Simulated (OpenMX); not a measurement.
# TaRu in OpenMX: the effect of biaxial strain

TaRu:

```
Ta Ru
1.0
     1.58796   -2.24795    0.00000
     1.58796    2.24795    0.00000
     0.00000    0.00000    4.16242
Ta Ru
1 1
Direct
  0.50000 0.50000 0.50000
  0.00000 0.00000 0.00000
```

The cell comes from a database or a generator and needn't be the stable form of this composition.

Alike in all runs:

* Program: OpenMX 3.8.5
* Task: single point
* Functional: PBE
* Potentials or basis: OpenMX 2013 PBE set, Ta7.0-s3p2d2f1, Ru7.0-s3p2d2, grid cutoff 400 Ry
* k mesh: 7 × 7 × 5
* Occupations: fermi-dirac, width 0.05 eV
* Spin: no spin polarisation

| biaxial strain | pressure (GPa) |
| --- | --- |
| -4 % | ? |
| -2 % | 10.3 |
| 0 % | 0.0 |
| 2 % | -8.5 |
| 4 % | -15.6 |

Q: What does the run with biaxial strain -4 % give?

A: Pressure 22.8 GPa.

Worked out: A parabola through the other rows of the pressure, of slope -6.31 GPa per % there, extrapolates to 22.1 GPa, against the run's 22.8.

Caveats: the basis of atomic orbitals isn't converged, which shifts pressures, moduli and gaps.

Time and hardware: 5 timed runs behind this (PBE single point; inputs of 2 atoms) took 2 to 2.5 min of wall time each (median 2.1 min), on one thread of Arm Neoverse V1. Launch command: `openmx TaRu.dat -nt 1 > TaRu.std`. The hosts were shared with other jobs.
